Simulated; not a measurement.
The calculation used an electronic-structure code, DFT PBE, scalar-relativistic, plane waves, PAW. All cells share a 420 eV cutoff and Γ-centred k meshes spaced at most about 0.3 Å⁻¹ (about 0.25 or finer for metals, 2π included). No spin polarisation.

All energies are static (0 K, no zero-point motion).

Task: Order these relaxed structures of Te2Pd3 by energy, lowest first, with the energy over the lowest of them.
A.

```cif
data_structure
_symmetry_space_group_name_H-M 'P6/mmm'
_symmetry_Int_Tables_number 191
_cell_length_a 5.0330
_cell_length_b 5.0330
_cell_length_c 5.2612
_cell_angle_alpha 90.000
_cell_angle_beta 90.000
_cell_angle_gamma 120.000
_cell_volume 115.42
loop_
_atom_site_label
_atom_site_type_symbol
_atom_site_symmetry_multiplicity
_atom_site_Wyckoff_symbol
_atom_site_fract_x
_atom_site_fract_y
_atom_site_fract_z
_atom_site_occupancy
Te1 Te 2 d 0.33333 0.66667 0.50000 1
Pd1 Pd 1 a 0.00000 0.00000 0.00000 1
Pd2 Pd 2 c 0.33333 0.66667 0.00000 1
```

B.

```cif
data_structure
_symmetry_space_group_name_H-M 'P-4m2'
_symmetry_Int_Tables_number 115
_cell_length_a 3.9835
_cell_length_b 3.9835
_cell_length_c 6.6269
_cell_angle_alpha 90.000
_cell_angle_beta 90.000
_cell_angle_gamma 90.000
_cell_volume 105.16
loop_
_atom_site_label
_atom_site_type_symbol
_atom_site_symmetry_multiplicity
_atom_site_Wyckoff_symbol
_atom_site_fract_x
_atom_site_fract_y
_atom_site_fract_z
_atom_site_occupancy
Te1 Te 2 g 0.50000 0.00000 0.28108 1
Pd1 Pd 1 a 0.00000 0.00000 0.00000 1
Pd2 Pd 2 g 0.50000 0.00000 0.69834 1
```

C.

```cif
data_structure
_symmetry_space_group_name_H-M 'Pn-3m:1'
_symmetry_Int_Tables_number 224
_cell_length_a 6.1970
_cell_length_b 6.1970
_cell_length_c 6.1970
_cell_angle_alpha 90.000
_cell_angle_beta 90.000
_cell_angle_gamma 90.000
_cell_volume 237.98
loop_
_atom_site_label
_atom_site_type_symbol
_atom_site_symmetry_multiplicity
_atom_site_Wyckoff_symbol
_atom_site_fract_x
_atom_site_fract_y
_atom_site_fract_z
_atom_site_occupancy
Te1 Te 4 b 0.25000 0.25000 0.25000 1
Pd1 Pd 6 d 0.00000 0.50000 0.50000 1
```

D.

```cif
data_structure
_symmetry_space_group_name_H-M 'P6/mmm'
_symmetry_Int_Tables_number 191
_cell_length_a 5.1672
_cell_length_b 5.1672
_cell_length_c 6.2362
_cell_angle_alpha 90.000
_cell_angle_beta 90.000
_cell_angle_gamma 120.000
_cell_volume 144.20
loop_
_atom_site_label
_atom_site_type_symbol
_atom_site_symmetry_multiplicity
_atom_site_Wyckoff_symbol
_atom_site_fract_x
_atom_site_fract_y
_atom_site_fract_z
_atom_site_occupancy
Te1 Te 2 e 0.00000 0.00000 0.25046 1
Pd1 Pd 3 g 0.50000 0.00000 0.50000 1
```

Result: B (0 meV/atom), C (94 meV/atom), D (512 meV/atom), A (527 meV/atom). Forms: B P-4m2; C Pn-3m; D P6/mmm; A P6/mmm. Counting Te atoms around Pd (those within 1.25 times the shortest such distance or 1.15 times the sum of covalent radii, 1.27 where that leaves under three; the shortest distance is added where it exceeds 1.18 times the sum of covalent radii; a slash parts the counts of unlike sites): B has Pd 4/5; C has Pd 4; D has Pd 4; A has Pd 2/12 from 3.9 Å. A holds Te–Te nets (shortest 2.91 Å) (bonds between like non-metal atoms; other contacts aren't counted). All come from invented guesses. Shaken at random and relaxed again, B came back. The lowest form computed isn't among them: it has space group Cmcm (No. 63), 20.2 Å³/atom, is reached from a Materials Project cell and lies 58 meV/atom below the best shown.

The k mesh leaves some 4 meV/atom of noise in the energy of each metallic cell. Spin–orbit coupling, which can matter for Te, is left out. Cells without such a test can be saddle points. Some types were kept out of the candidates beforehand, so the set may lack a known form.
